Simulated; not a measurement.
**MnH2O2: magnetic order and moments**

An exercise on one series of results from a longer session: the logs are not shown, and one member is left open.

Program: an electronic-structure code. Level of theory: DFT PBE, scalar-relativistic, plane waves, PAW. These are calculated values, not measurements.

2 further runs of the same task are left out: 2 that didn't finish.

### The structure to begin with

The structure is monoclinic, space group Cm (No. 8). Conventional cell: a = 5.741 Å, b = 3.317 Å, c = 4.626 Å, α = 90.00°, β = 90.11°, γ = 90.00°. Around Mn (site symmetry m) lie 6 O at 2.19 to 2.20 Å. H (site symmetry m) is surrounded by 1 O at 0.97 Å. Around O (site symmetry m) lie 1 H at 0.97 Å.

Cell or atoms stand a little off a more symmetric structure (P-3m1 at a tolerance of 0.3 Å), so results at this geometry aren't those of that ideal crystal.

As a file:

```xyz
5
Lattice="2.8706 -1.6586 0.0000 2.8706 1.6586 0.0000 -0.0087 0.0000 4.6265" Properties=species:S:1:pos:R:3 pbc="T T T"
Mn    5.2409    0.0000    0.1030
H     3.3183    0.0000    2.1416
H     1.3977    0.0000    2.6886
O     3.3234    0.0000    1.1745
O     1.4021    0.0000    3.6560
```

Source of the structure: the Materials Project (structure only). It is taken as it stands there.

Set-up of the first run:

Input file input.yaml:

```yaml
crystal:
  lattice:
    - [2.8705564516, -1.6585866287, 0.0]
    - [2.8705564516, 1.6585866287, 0.0]
    - [-0.0086675888, 0.0, 4.6264882255]
  atoms:
    - { symbol: Mn, position: [0.91289782, 0.91289782, 0.02225726], spin: 4.0 }
    - { symbol: H, position: [0.57868567, 0.57868567, 0.46290034] }
    - { symbol: H, position: [0.24433749, 0.24433749, 0.58113254] }
    - { symbol: O, position: [0.57925873, 0.57925873, 0.25387189] }
    - { symbol: O, position: [0.2454061, 0.2454061, 0.79023397] }
basis:
  ecutwfc: 420
kpoints:
  mp_grid: { grid: [6, 6, 4] }
hamiltonian:
  xc: pbe
scf:
  occupations: { method: gaussian, width: 0.1 }
output:
  forces: true
  stress: true
  eigenvalues: true
  populations: true
magnetization:
  spin_polarized: true
```

Launch:

```bash
$ dft run input.yaml --threads 1 --pin off --max-ram 2560MiB --backend cpu --events-out ev --progress --plain --runs-dir out
```

Among the steps run: Probe: one point at the start; Base run on a denser mesh; Magnetic start: no spin polarisation; Start: ferromagnetic; Magnetic start: large parallel starting moments; Start: antiferromagnetic, doubled cell, propagation vector (0, 0, 1/2); Magnetic start: antiferromagnetic, doubled cell, propagation vector (0, 1/2, 0); Start: small parallel starting moments.

One table of the session follows, with a row left open; its other results are not shown here.

It belongs to the step «Which state is lowest». 

| start | energy above the lowest (meV/atom) | gap on the mesh (eV) | pressure (GPa) |
| --- | --- | --- | --- |
| antiferromagnetic, doubled cell, propagation vector (0, 1/2, 0) | 0.00 | 1.00 | 3.1 |
| antiferromagnetic, doubled cell, propagation vector (0, 0, 1/2) | ? | ? | ? |
| ferromagnetic | 5.90 | 0.58 | 3.7 |
| large parallel starting moments | 5.90 | 0.58 | 3.7 |
| small parallel starting moments | 5.90 | 0.58 | 3.7 |
| no spin | 476 | metal | -15.5 |

Estimate the missing values for antiferromagnetic, doubled cell, propagation vector (0, 0, 1/2).

**Answer.** energy above the lowest (meV/atom): 5.22; gap on the mesh (eV): 0.91; pressure (GPa): 3.6. In the column «energy above the lowest (meV/atom)» it lies between antiferromagnetic, doubled cell, propagation vector (0, 1/2, 0) (0.00) and ferromagnetic (5.90).

To keep in mind: Only these starts were tried, so a lower state is not ruled out. Warnings in the runs' records: stability check not made.

Time and hardware: 8 of the runs behind this (PBE single point; inputs of 5 to 10 atoms) took 15 s to 6.4 min of wall time each (median 1.8 min), on one thread of Arm Neoverse V1. The hosts were shared, and the program was a development build.
